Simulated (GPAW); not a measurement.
Runs of GPAW 26.7.0 on TiSe2. Symmetry: P-3m1, No. 164, trigonal system. The conventional cell has a = 3.536 Å, b = 3.536 Å, c = 6.004 Å, α = 90.00°, β = 90.00°, γ = 120.00°. Around Se (site symmetry 3m) lie 3 Ti at 2.55 Å. Ti (site symmetry -3m) is surrounded by 6 Se at 2.55 Å. 

```csv
task,level,potentials or basis,spin,cell,band path,band points,spin axis theta (degrees),spin axis phi (degrees),eigensolver,pressure (GPa),largest force (eV/Å)
band structure,mBEEF,"GPAW PAW data sets (gpaw-data 1.2.1), pw","SOC, no magnetisation",as given,"GMKGALHA,LM,KH",80,90,45,-,(a),0.33
band structure,BLYP,"PAW data sets generated in the run's folder for this functional, pw","SOC, no magnetisation",as given,"GMKGALHA,LM,KH",80,0,0,davidson,(b),0.23
band structure,vdW-DF-cx,"GPAW PAW data sets (gpaw-data 1.2.1), pw","SOC, no magnetisation",as given,"GMKGALHA,LM,KH",60,90,45,-,-,0.16
band structure,LDA,"JTH PAW 2.0, LDA, pw",off,as given,"GMKGALHA,LM,KH",100,-,-,-,-4.5,0.24
relaxation of cell and atoms,revPBE+D3(BJ),"the program's PAW data sets (release 1.2.1) made for this functional, pw",off,relaxed,-,-,-,-,-,-0.1,0.01
band structure,r4SCAN,"GPAW PAW data sets (gpaw-data 1.2.1), pw","SOC, no magnetisation",as given,"GMKGALHA,LM,KH",100,54.7,45,-,(c),0.14
```

Alike in all rows: k mesh 6 × 6 × 3; cutoff (eV) 600; smearing fermi-dirac 0.05 eV.

Question: Estimate the missing entries.

Answer: (a) 1.3; (b) 5.9; (c) 0.5.

Caveats: spin-orbit coupling was added after a scalar SCF, so levels and gaps hold it while energy, forces, pressure and moments don't (some runs); the PAW data sets were made with another functional, which shifts forces and pressure a little (some runs); this functional lacks dispersion, which binds the layers, so the pressure and a relaxed spacing across them are unreliable (some runs); the program truncates these outside data sets (some runs); the real-space grid changes only in steps as the cell moves (some runs).

Runs at the PBE level aren't shown here.

Wall times with 3 atoms in the input: LDA band structure, 24 s; vdW-DF-cx band structure, 31 s; BLYP band structure, 36 s; revPBE+D3(BJ) cell relaxation, 72 s; mBEEF band structure, 93 s; r4SCAN band structure, 1.8 min. They ran on one thread of AMD EPYC 9R45 (Zen 5) or Intel Xeon 6975P-C (Granite Rapids). The times give a sense of scale, and aren't a controlled comparison. The hosts were shared, so the times are rough.
